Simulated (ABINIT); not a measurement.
SnAu (Yuanjiangite):

```
Au Sn
1.0
     4.31400    0.00000    0.00000
    -2.15700    3.73603    0.00000
     0.00000    0.00000    5.51200
Au Sn
2 2
Direct
  0.00000 0.00000 0.50000
  0.00000 0.00000 0.00000
  0.66667 0.33333 0.75000
  0.33333 0.66667 0.25000
```

Base run:

* Program: ABINIT 10.8.3 (patched build)
* Functional: LDA
* Potentials or basis: JTH PAW LDA v2.0
* Cutoff: 680 eV
* k mesh: 6 × 6 × 4
* Occupations: fermi-dirac, width 0.05 eV
* Spin: no spin polarisation

Its results: band gap on the k mesh none (metal or under the smearing width); pressure -1.3 GPa.

Problem. The run is repeated on the same cell with these changes: k mesh from 6 × 6 × 4 to 3 × 3 × 2. What comes out?

Solution. Band gap on the k mesh none (metal or under the smearing width); pressure -0.7 GPa.

Caveats: some runs use coarse meshes.

Not every run made on this cell is shown here.

Run times: of two timed runs behind this (LDA single point; inputs of 4 atoms), the shorter needed 64 s of wall time and the longer 4 min, on one thread of Arm Neoverse V1. Launch command: `abinit run.abi > log 2>&1`. The hosts were shared with other jobs.
